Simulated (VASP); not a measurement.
Set up this calculation in VASP 6.6.1, as the native input.

```
Task                   : single point
Functional             : RPBE
Potentials or basis    : VASP PAW PBE potentials, release 64 (W, O)
Cutoff                 : 500 eV
k mesh                 : 10 × 6 × 6
Occupations            : gaussian, width 0.05 eV
Spin                   : no spin polarisation
Further INCAR settings : ALGO = Fast; EDIFF = 1e-06
```

The structure of WO2 lies in POSCAR:

```
WO2
1.0
    3.2125574343      0.0000000000      0.0000000000
    0.0000000000      4.8370140000      0.0000000000
   -3.1778773065      0.0000000000      4.8044465663
W O
2 4
Cartesian
   -1.5889386532      0.0000000000      2.4022232832
    0.0000000000      2.4185070000      0.0000000000
    0.0360186778      3.8805621997      3.3825682028
   -1.5902772033      1.4620551997      3.8241016467
   -0.0013385500      0.9564518003      1.4218783635
    1.6249573311      3.3749588003      0.9803449196
```

The cell comes from a database or a generator and needn't be the stable form of this composition.

The input as run:

INCAR

```
ALGO     = Fast           # electronic algorithm
EDIFF    = 1E-6           # SCF threshold, eV
ENCUT    = 500            # plane-wave cutoff, eV
GGA      = RP             # functional
ISIF     = 2              # what is computed and relaxed
ISMEAR   = 0              # smearing method
LASPH    = True           # aspherical terms in the spheres
LCHARG   = True           # write CHGCAR
LELF     = True           # ELF
LREAL    = False          # projectors in reciprocal space
LVHAR    = True         
LWAVE    = False          # write WAVECAR
NELM     = 60             # most SCF steps
PREC     = Accurate       # precision mode
SIGMA    = 0.05           # smearing width, eV
```

KPOINTS

```
k-points
0
Gamma
  10 6 6
```

Potentials or basis: VASP PAW PBE potentials, release 64 (W, O).

Command:

```bash
$ cat potpaw_PBE.64/W/POTCAR potpaw_PBE.64/O/POTCAR > POTCAR
$ mpirun -np 1 vasp_std > vasp.out
```

Results of the run:

```json
{"Pressure": "-15.0 GPa", "Largest force": "0.289 eV/Å", "Band gap on the k mesh": "none (metal or under the smearing width)"}
```

Caveat: so large a pressure means that the cell lies far from this level's equilibrium, or that cutoff or potentials fall short; the potentials were made for another functional, which shifts forces and pressure.

It took 120 s on 1 thread of Intel(R) Xeon(R) 6975P-C (Granite Rapids) (shared host), peak memory 0.3 GiB.
